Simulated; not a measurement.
**Defects and dopants in Ga2O3**

Calculated with a plane-wave PAW code (scalar-relativistic, PAW set soft_2), not measured. The host crystal, relaxed (Kohn–Sham gap 2.22 eV):

```yaml
crystal:
  lattice:
    - [6.13871, -1.52366, 0.00364]
    - [6.13871, 1.52366, 0.00364]
    - [-1.38044, 0.00000, 5.64415]
  atoms:
    - { symbol: Ga, position: [0.34127, 0.34127, 0.68542] }
    - { symbol: Ga, position: [0.65873, 0.65873, 0.31458] }
    - { symbol: Ga, position: [0.90948, 0.90948, 0.20461] }
    - { symbol: Ga, position: [0.09052, 0.09052, 0.79539] }
    - { symbol: O, position: [0.50377, 0.50377, 0.74407] }
    - { symbol: O, position: [0.49623, 0.49623, 0.25593] }
    - { symbol: O, position: [0.82678, 0.82678, 0.43723] }
    - { symbol: O, position: [0.17322, 0.17322, 0.56277] }
    - { symbol: O, position: [0.16527, 0.16527, 0.10959] }
    - { symbol: O, position: [0.83473, 0.83473, 0.89041] }
```

Atoms are relaxed in small periodic supercells at the host's cell. Formation energies are those of the neutral defect, with atoms from and to the elements' standard states and no corrections; they are left out where an element with a U changes, an open 4f shell is known to end too high at times, atoms moved far or the cell holds a carrier in a band. Distances are those to the atoms of the nearest element, out to 1.25 times the shortest (mean and range); atoms of other elements can lie among them. They are left out where the atom moved off its site or the cell is too small to hold the shell. Moments under 0.05 μB aren't shown.

```
         defect  method  host atoms  formation energy (eV)  moment on the added atom (μB)               nearest element, host → defect (Å)    notes
Be on a Ga site  PBEsol          40                      –                              –                                                –        d
 B on a Ga site  PBEsol          40                      –                              –                                                –        a
Mg on a Ga site  PBEsol          40                      –                              –   6 O: 2.00 (1.94 to 2.08) → 2.06 (2.00 to 2.13)        d
Al on a Ga site  PBEsol          40                  -2.84                              –   6 O: 2.00 (1.94 to 2.08) → 1.94 (1.89 to 2.00)        –
Si on a Ga site  PBEsol          40                      –                              –                                                ?  b c d e
 S on an O site  PBEsol          40                   4.04                              –  3 Ga: 1.88 (1.84 to 1.94) → 2.17 (2.15 to 2.19)        –
Sc on a Ga site  PBEsol          40                  -3.97                              –   6 O: 2.00 (1.94 to 2.08) → 2.09 (2.02 to 2.17)        –
Ti on a Ga site  PBEsol          40                      –                           0.41   6 O: 2.00 (1.94 to 2.08) → 2.02 (1.94 to 2.12)        d
Zn on a Ga site  PBEsol          40                      –                           0.10   6 O: 2.00 (1.94 to 2.08) → 2.06 (1.99 to 2.15)        d
```

Notes: a, atoms moved by 0.8 Å or more, so the name tells the start and not the end, and no energy is given; b, bands were filled unevenly over the k points at some point of the run; c, the moment set at the start was not kept; d, the neutral cell holds a carrier in a band of the host; e, the odd electron ends without a moment, so a state with one unpaired electron may lie lower.

Q: Fill in the withheld row.

A: nearest element, host → defect (Å): 6 O: 2.00 (1.94 to 2.08) → 1.84 (1.79 to 1.89).

Among the PBEsol rows the formation energy rises in the order Sc on a Ga site (-3.97), Al on a Ga site (-2.84), S on an O site (4.04).

Caveats: one start alone; small cells.

Timing: 36 of the runs behind this needed 4.6 s to 6.6 min of wall time each (median 30 s), on 8 threads of various AMD EPYC and Arm Neoverse processors. For example: PBEsol single point (6 runs, 40 atoms), 4.6 to 12 s each; PBEsol cell relaxation (6 runs, 10 atoms), 9.8 to 31 s each; PBEsol relaxation (14 runs, 40 atoms), 29 s to 6.6 min each; PBEsol phonon run (4 runs), 3.5 to 4.3 min each. Launch command: `dft run input.yaml --threads 8 --pin off --max-ram 16384MiB --backend cpu --events-out ev --progress --plain --runs-dir out`. This isn't a like-for-like benchmark. The machines were shared, and the program was a development build.
